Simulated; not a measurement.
Notes on LiGaSe₂

```
CELL_PARAMETERS angstrom
6.79117 0.00000 0.00000
0.00000 8.18777 0.00000
0.00000 0.00000 6.49594
ATOMIC_POSITIONS crystal
Li 0.41000 0.87800 0.11800
Li 0.59000 0.12200 0.61800
Li 0.09000 0.37800 0.61800
Li 0.91000 0.62200 0.11800
Se 0.90640 0.63480 0.50640
Se 0.09360 0.36520 0.00640
Se 0.59360 0.13480 0.00640
Se 0.40640 0.86520 0.50640
Se 0.06610 0.88140 0.99070
Se 0.93390 0.11860 0.49070
Se 0.43390 0.38140 0.49070
Se 0.56610 0.61860 0.99070
Ga 0.07300 0.87410 0.62290
Ga 0.92700 0.12590 0.12290
Ga 0.42700 0.37410 0.12290
Ga 0.57300 0.62590 0.62290
```

Single point with r2SCAN, no spin polarisation. Cutoff 500 eV, PAW datasets, 4×3×4 Γ-centred k mesh, fermi-dirac filling (width 0.0382 eV).

(1) What does the stress say?

(2) What is the band gap?

(3) What do density and ELF say about some of the short contacts?

(4) What is the character of the valence top and the conduction bottom?

(5) Is it stable against the elements?

(6) Where is the largest force?

(7) Give the Bader charges.

Origin: a database entry at a rescaled volume. Caveats: an odd or shifted mesh can miss the band edges, so this level's true gap may be smaller.

Answers

(1) The pressure is 2.1 GPa (compression positive), so with the atoms held at these fractions the cell would first expand.

(2) The gap on the k mesh is 2.95 eV; the mesh may miss the band edges, so the true gap of this level can be smaller.

(3) Se–Ga at 2.37 Å: least valence density 0.53 e/Å³ and ELF 0.54 there. Li–Se at 2.48 Å: least valence density 0.13 e/Å³ and ELF 0.03 there, a closed-shell (ionic or weak) contact. These are pseudo-fields; inside the PAW spheres they differ from the all-electron ones.

(4) Within 0.7 eV of the edges, the states project mainly on Se p (96 %) below the gap and on Se p (34 %), Ga s (33 %) and Ga p (14 %) above it.

(5) -1.05 eV an atom against the elements' usual phases (free molecules for gases, crystals otherwise, with no correction for O₂ or N₂), so it is bound against them; other compounds may still compete. Relaxing would lower it.

(6) The largest is on Se7 (and as large on other atoms): 0.22 eV/Å, components (-0.11, -0.15, -0.12). It makes 120° with the line to a nearest neighbour, Ga15 at 2.39 Å.

(7) Bader charges in e: Li +0.88, Ga +1.13, Se -1.00. In the mean Ga gives up most and Se takes most.

The run behind this (16 atoms in its input) took 4.4 min (wall time) on one thread (processor not recorded). The program was a development build.
